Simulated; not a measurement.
# Sn2Pt (Fm-3m): reference runs

How does Sn2Pt come out in PBE? The cell is run as given and disturbed.

Program: an electronic-structure code. These are calculated values, not measurements. Logs are shortened: lines on timing, memory, paths and dates and some standing lists are left out, and cuts for length are marked.

## 1. The structure

The structure is cubic, space group Fm-3m (No. 225). Conventional cell: a = 6.425 Å, b = 6.425 Å, c = 6.425 Å, α = 90.00°, β = 90.00°, γ = 90.00°. Pt (site symmetry m-3m) is surrounded by 8 Sn at 2.78 Å. Sn (site symmetry -43m) is surrounded by 4 Pt at 2.78 Å.

## 2. Single point, PBE

Input file input.yaml:

```yaml
crystal:
  lattice:
    - [0.0, 3.2125, 3.2125]
    - [3.2125, 0.0, 3.2125]
    - [3.2125, 3.2125, 0.0]
  atoms:
    - { symbol: Pt, position: [0.0, 0.0, 0.0] }
    - { symbol: Sn, position: [0.75, 0.75, 0.75] }
    - { symbol: Sn, position: [0.25, 0.25, 0.25] }
kpoints:
  mp_grid: { grid: [7, 7, 7] }
scf:
  occupations: { method: fermi_dirac, width: 0.05 }
hamiltonian:
  xc: pbe
  pseudopotentials: { kind: all_electron, lapw: { basis_error: 0.001 } }
output:
  forces: true
  stress: true
  eigenvalues: true
  populations: true
```

Potentials or basis: all-electron LAPW, scalar-relativistic.

Launch:

```sh
$ dft run input.yaml --threads 2 --pin off --max-ram 6144MiB --backend cpu --events-out ev --progress --plain --runs-dir out
```

What it wrote:

```text
Warning: RAYON_NUM_THREADS=2 ignored (pool sized by the plan → 2); use --threads N
Pt: projections on atomic orbitals take those of the free atom 1s2 2s2 2p6 3s2 3p6 3d10 4s2 4p6 4d10 4f14 5s2 5p6 5d9 6s1, of charge +0.00 (hamiltonian.pseudopotentials.projection_atoms)
Sn: projections on atomic orbitals take those of the free atom 1s2 2s2 2p6 3s2 3p6 3d10 4s2 4p6 4d10 5s2 5p2, of charge +0.00 (hamiltonian.pseudopotentials.projection_atoms)
LAPW: plane waves up to 8.333 Å⁻¹, error target 1.0e-3 eV per atom; small_component_spin mean_spin; Sn in spheres of 1.383 Å, 22 of its electrons in bands, Dirac shells []; Pt in spheres of 1.399 Å, 42 of its electrons in bands, Dirac shells [] (how accurate: hamiltonian.pseudopotentials.lapw.basis_error, Limitations)
Engine: dft, aarch64-unknown-linux-gnu
Pseudopotentials: kind: all_electron
Pseudopotential: Pt, LAPW, valence charge 42, lapw/all_electron/scalar/gaussian/Pt, Koelling and Harmon's equation, gaussian nucleus
Pseudopotential: Sn, LAPW, valence charge 22, lapw/all_electron/scalar/gaussian/Sn, Koelling and Harmon's equation, gaussian nucleus
Functional definition: PBE
  parameter kappa = 0.804
  parameter beta = 0.06672455060314922
  exchange = pbe_x(kappa = kappa, mu = beta*pi^2/3)
  correlation = pbe_c(beta = beta)
Crystal: 3 atoms, lattice volume = 66.307 Å³
Basis set: ecut = 264.58536232579826 eV, 645 PW (Γ), exchange–correlation at level 2
Bands: 52, of which v1, the nominal top of the filled ones, is band 43 counted from 1 (42 counted from 0)
Symmetry: 48 space group operations
Space group: Fm-3m (ITA 225), of the structure as read, at distance tolerance 4.0e-5 Å
k-points: 20 of 343
Non-local potential: Pt, projectors of the file, none
Non-local potential: Sn, projectors of the file, none
Initial density: superposition of atomic densities (chi_scale 0.1, normalization cell, long waves kept (reshape's long-wave potential 0.00 eV rms))
Initial wavefunctions: plane waves of lowest kinetic energy (no species holds an atomic orbital)
Functional: x = pbe(κ = 0.804, μ = 0.2195149727645171), c = pbe(β = 0.06672455060314922)
iter 1 solved again at ethr=2.91e-4 eV; its pass at ethr=1.00e-1 eV (dr2=2.50e-1 eV) is discarded
SCF iter   1: F=—  HF=-837137.758026 eV  |F-HF|=—  |Δ(HF+E_count)|=         —  Δρ=2.24e-2  dr2=2.51e-1  ethr=2.91e-4  ⟨swp⟩=2.5  Hψ=6766  notcnv=0
preconditioner: auto → LDOS  [metal: Δε(μ)=0.076 eV  Ē_g=19.379 eV  σ=0.050 eV  W_gap=0.36  n_scr=26 (ndim 8)  ℏωp=28.1 eV  f_vac=0.075  D(μ)=1.65/eV (n_scr^D=14)  β→1.0]
iter 2 solved again at ethr=1.88e-5 eV; its pass at ethr=2.91e-4 eV (dr2=1.62e-2 eV) is discarded
SCF iter   2: F=—  HF=-837137.596641 eV  |F-HF|=—  |Δ(HF+E_count)|=   1.61e-1  Δρ=4.56e-3  dr2=1.62e-2  ethr=1.88e-5  ⟨swp⟩=2.0  Hψ=5263  notcnv=0
SCF iter   3: F=—  HF=-837137.453264 eV  |F-HF|=—  |Δ(HF+E_count)|=   1.43e-1  Δρ=3.05e-3  dr2=4.61e-3  ethr=1.88e-5  ⟨swp⟩=3.0  Hψ=3322  notcnv=0
SCF iter   4: F=—  HF=-837137.435884 eV  |F-HF|=—  |Δ(HF+E_count)|=         —  Δρ=1.18e-3  dr2=7.83e-4  ethr=5.36e-6  ⟨swp⟩=2.0  Hψ=2962  notcnv=0
the basis was enlarged: its passes take 292.4 KiB over the memory plan, 2 of 2 planned eigensolver slots
SCF iter   5: F=—  HF=-837137.435533 eV  |F-HF|=—  |Δ(HF+E_count)|=   3.51e-4  Δρ=2.79e-4  dr2=4.80e-5  ethr=9.10e-7  ⟨swp⟩=2.2  Hψ=2967  notcnv=0
SCF iter   6: F=—  HF=-837137.435572 eV  |F-HF|=—  |Δ(HF+E_count)|=   3.93e-5  Δρ=3.72e-5  dr2=1.19e-6  ethr=5.58e-8  ⟨swp⟩=3.0  Hψ=3064  notcnv=0
SCF iter   7: F=—  HF=-837137.435567 eV  |F-HF|=—  |Δ(HF+E_count)|=   5.25e-6  Δρ=1.78e-5  dr2=2.22e-7  ethr=1.38e-9  ⟨swp⟩=3.0  Hψ=3069  notcnv=0
SCF iter   8: F=-837137.435567 eV  HF=-837137.435567 eV  |F-HF|=4.42e-9  |Δ(HF+E_count)|=   3.01e-7  Δρ=2.76e-6  dr2=5.60e-9  ethr=2.58e-10  ⟨swp⟩=3.0  Hψ=3138  notcnv=0
SCF 1 converged in 8 iterations: F = -837137.435567 eV  dr2 = 5.60e-9
SCF converged after 8 iterations
Free energy (F): -837137.435567 eV
Harris-Foulkes:  -837137.435567 eV  (|F-HF|=4.42e-9)
Internal energy: -837137.426700 eV  (E = F + TS)
E sigma→0 (E₀):  -837137.431134 eV
Entropy (-TS):   -0.008867 eV (-2.956 meV/atom)
Fermi energy:    18.387945 eV
--- Per-component energies (eV) ---
  E_band       = -4990.264076
  E_kinetic    = 922463.868124
  E_xc         = -18692.696532
  E_electrostatic = -1740908.598292  (all electrons and nuclei)
  E_smearing   = -0.008867  (= −TS)
  E_closure    = 0.000000  (closes the sum)
  E_atoms      = -837122.438523  (free atoms, spherical and without spin; not in F)
  Σ components = -837137.435567   (vs F -837137.435567, Δ=0.00e0)
  Basis errors (estimates in eV, not in F): energy 3.5e-4 per atom: plane waves 3.1e-4 (1.7e-4 summed), levels above the bands 6.8e-79, relativity 5.4e-8, radial functions 4.1e-5, core shells 7.6e-8; eigenvalues (radial functions only) 1.5e-6; not estimated: angular momenta, meshes, grids; target (lapw.basis_error) 1.0e-3; muffin-tin radii Sn 1.383 Å, Pt 1.399 Å
--- Forces (eV/Å), atoms counted from 1 ---
  atom   1  Pt    -0.00000000     0.00000000     0.00000000
  atom   2  Sn     0.00000000     0.00000000    -0.00000000
  atom   3  Sn     0.00000000    -0.00000000    -0.00000000
  max |Σ_I F_I| component: 2.08e-17 eV/Å
--- Stress (GPa, compression-positive) ---
        6.501540       0.000000       0.000000
        0.000000       6.501540       0.000000
        0.000000       0.000000       6.501540
  P = ⅓ Tr σ = 6.5015 GPa (65.015 kbar)
--- Band table (eV; the first three rows and the last of 20) ---
  k-point 0: bands = ["-285.4415", "-285.4415", "-285.4415", "-285.4094", "-285.4094", "-111.4330", "-111.4326", "-80.6474", "-67.2234", "-67.2234", "-67.2234", "-67.2205", "-67.2205", "-67.2205", "-49.1920", "-49.1688", "-49.1688", "-49.1688", "-49.1506", "-49.1506", "-49.1506", "-34.8895", "-34.8895", "-34.8895", "-3.6536", "-3.6536", "-3.5510", "-3.5510", "-3.5510", "-3.4077", "-3.4077", "-3.4077", "-3.2905", "-3.2905", "6.4803", "12.9844", "12.9844", "12.9844", "14.6577", "14.6577", "15.4394", "20.7333", "20.7333", "20.7333", "21.0484", "21.0484", "21.0484", "22.3133", "22.3133", "22.3133", "22.7211", "26.1088"]
  k-point 1: bands = ["-285.4415", "-285.4415", "-285.4415", "-285.4094", "-285.4094", "-111.4330", "-111.4326", "-80.6474", "-67.2233", "-67.2233", "-67.2233", "-67.2206", "-67.2206", "-67.2206", "-49.1920", "-49.1688", "-49.1688", "-49.1688", "-49.1506", "-49.1506", "-49.1506", "-34.8896", "-34.8895", "-34.8895", "-3.6359", "-3.6359", "-3.5482", "-3.5436", "-3.5436", "-3.4142", "-3.4142", "-3.4123", "-3.3091", "-3.3091", "6.7221", "12.3325", "13.0877", "13.0877", "14.6064", "14.6064", "16.0734", "18.4236", "19.7205", "19.7205", "21.1834", "21.4096", "21.4096", "22.3422", "22.9313", "22.9313", "25.1398", "27.2295"]
  k-point 2: bands = ["-285.4415", "-285.4415", "-285.4415", "-285.4094", "-285.4094", "-111.4329", "-111.4327", "-80.6474", "-67.2229", "-67.2229", "-67.2229", "-67.2210", "-67.2210", "-67.2210", "-49.1920", "-49.1688", "-49.1688", "-49.1688", "-49.1506", "-49.1506", "-49.1506", "-34.8899", "-34.8895", "-34.8895", "-3.5863", "-3.5863", "-3.5347", "-3.5229", "-3.5229", "-3.4330", "-3.4330", "-3.4300", "-3.3606", "-3.3606", "7.4206", "11.2264", "13.3111", "13.3111", "14.5627", "14.5627", "15.5340", "17.9515", "18.5723", "18.5723", "20.3329", "21.2506", "21.2506", "23.2322", "24.4068", "24.4068", "28.7424", "29.3456"]
  k-point 19: bands = ["-285.4415", "-285.4415", "-285.4415", "-285.4094", "-285.4094", "-111.4328", "-111.4328", "-80.6474", "-67.2238", "-67.2236", "-67.2224", "-67.2216", "-67.2203", "-67.2201", "-49.1920", "-49.1688", "-49.1688", "-49.1688", "-49.1506", "-49.1506", "-49.1506", "-34.8900", "-34.8899", "-34.8896", "-3.5721", "-3.5619", "-3.5381", "-3.5114", "-3.4773", "-3.4707", "-3.4487", "-3.4287", "-3.3916", "-3.3726", "9.9754", "10.0691", "12.2000", "13.0554", "14.2387", "14.4317", "14.7237", "15.0144", "16.1688", "19.6564", "21.2367", "22.5788", "23.9401", "24.2727", "26.0279", "27.9380", "28.5963", "29.2581"]
--- Löwdin populations: 3 sites ---
  site symbol       q [e]
     0     Pt     77.7597
     1     Sn     50.0238
     2     Sn     50.0238
  spilling = 0.001083 (of n_electrons = 178.000000)
```

Run time: 8.9 s. Hardware: 2 threads of Arm Neoverse V2, shared host; peak memory 0.42 GiB.

Results:

```yaml
Free_energy: -837137.4356 eV
Pressure: 6.5 GPa
Band_gap_on_the_k_mesh: none (metal or under the smearing width)
```

Spin-orbit coupling is left out, which matters for the levels of Pt.

## 3. Single point, PBE (atoms moved at random, drawn with an rms of 0.05 Å)

input.yaml: that of step 2 with these lines changed.

```diff
@@ -6,5 +6,5 @@
   atoms:
-    - { symbol: Pt, position: [0.0, 0.0, 0.0] }
-    - { symbol: Sn, position: [0.75, 0.75, 0.75] }
-    - { symbol: Sn, position: [0.25, 0.25, 0.25] }
+    - { symbol: Pt, position: [0.00399, -0.002206, -0.00792] }
+    - { symbol: Sn, position: [0.747532, 0.744838, 0.75776] }
+    - { symbol: Sn, position: [0.24811, 0.240527, 0.260657] }
 kpoints:
```

Potentials or basis: all-electron LAPW, scalar-relativistic.

Launch:

```sh
$ dft run input.yaml --threads 2 --pin off --max-ram 6144MiB --backend cpu --events-out ev --progress --plain --runs-dir out
```

What it wrote:

```text
Warning: RAYON_NUM_THREADS=2 ignored (pool sized by the plan → 2); use --threads N
Pt: projections on atomic orbitals take those of the free atom 1s2 2s2 2p6 3s2 3p6 3d10 4s2 4p6 4d10 4f14 5s2 5p6 5d9 6s1, of charge +0.00 (hamiltonian.pseudopotentials.projection_atoms)
Sn: projections on atomic orbitals take those of the free atom 1s2 2s2 2p6 3s2 3p6 3d10 4s2 4p6 4d10 5s2 5p2, of charge +0.00 (hamiltonian.pseudopotentials.projection_atoms)
LAPW: plane waves up to 8.588 Å⁻¹, error target 1.0e-3 eV per atom; small_component_spin mean_spin; Sn in spheres of 1.349 Å, 22 of its electrons in bands, Dirac shells []; Pt in spheres of 1.364 Å, 42 of its electrons in bands, Dirac shells [] (how accurate: hamiltonian.pseudopotentials.lapw.basis_error, Limitations)
[... 2 set-up lines as earlier in the session ...]
[... 60 lines left out ...]
  k-point 1: bands = ["-285.4432", "-285.4424", "-285.4416", "-285.4105", "-285.4105", "-111.4336", "-111.4333", "-80.6491", "-67.2293", "-67.2275", "-67.2264", "-67.2200", "-67.2183", "-67.2147", "-49.1930", "-49.1710", "-49.1697", "-49.1688", "-49.1520", "-49.1516", "-49.1515", "-34.8968", "-34.8924", "-34.8866", "-3.6371", "-3.6370", "-3.5498", "-3.5447", "-3.5443", "-3.4155", "-3.4149", "-3.4139", "-3.3099", "-3.3099", "6.7216", "12.3154", "13.0852", "13.0965", "14.5984", "14.5989", "16.0773", "18.4050", "19.6999", "19.7339", "21.1857", "21.4088", "21.4277", "22.3730", "22.9118", "22.9442", "25.1375", "27.2286"]
  k-point 2: bands = ["-285.4432", "-285.4424", "-285.4416", "-285.4105", "-285.4105", "-111.4336", "-111.4333", "-80.6491", "-67.2293", "-67.2273", "-67.2263", "-67.2201", "-67.2184", "-67.2148", "-49.1930", "-49.1710", "-49.1697", "-49.1688", "-49.1520", "-49.1516", "-49.1515", "-34.8971", "-34.8924", "-34.8866", "-3.5876", "-3.5875", "-3.5367", "-3.5241", "-3.5237", "-3.4343", "-3.4337", "-3.4315", "-3.3614", "-3.3613", "7.4229", "11.2141", "13.3169", "13.3192", "14.5509", "14.5557", "15.5114", "17.9573", "18.5406", "18.5901", "20.3447", "21.2337", "21.2789", "23.2469", "24.3945", "24.4151", "28.7358", "29.3443"]
  k-point 171: bands = ["-285.4432", "-285.4424", "-285.4416", "-285.4105", "-285.4105", "-111.4335", "-111.4334", "-80.6491", "-67.2294", "-67.2271", "-67.2262", "-67.2203", "-67.2185", "-67.2148", "-49.1930", "-49.1710", "-49.1697", "-49.1688", "-49.1520", "-49.1516", "-49.1515", "-34.8969", "-34.8928", "-34.8867", "-3.5348", "-3.5120", "-3.5091", "-3.4981", "-3.4918", "-3.4642", "-3.4630", "-3.4564", "-3.4387", "-3.4178", "8.9180", "9.8782", "13.2760", "13.5914", "13.9619", "14.5706", "14.7289", "16.3305", "17.3402", "19.0995", "20.4012", "21.5699", "22.3310", "24.6262", "25.7669", "26.0567", "28.4664", "29.8274"]
--- Löwdin populations: 3 sites ---
  site symbol       q [e]
     0     Pt     77.7598
     1     Sn     50.0237
     2     Sn     50.0236
  spilling = 0.001083 (of n_electrons = 178.000000)
```

Wall time 2.2 min (2 threads of Arm Neoverse V2, shared host); peak memory 1.2 GiB.

What came out:

| Quantity | Value |
| --- | --- |
| Free energy | -837137.4186 eV |
| Pressure | 6.7 GPa |
| Largest force | 0.513 eV/Å |
| Band gap on the k mesh | none (metal or under the smearing width) |

Forces on the atoms (eV/Å):
```
Pt   0.316  0.282 -0.290
Sn  -0.161 -0.067  0.068
Sn  -0.154 -0.214  0.222
```

Spin-orbit coupling is left out, which matters for the levels of Pt.
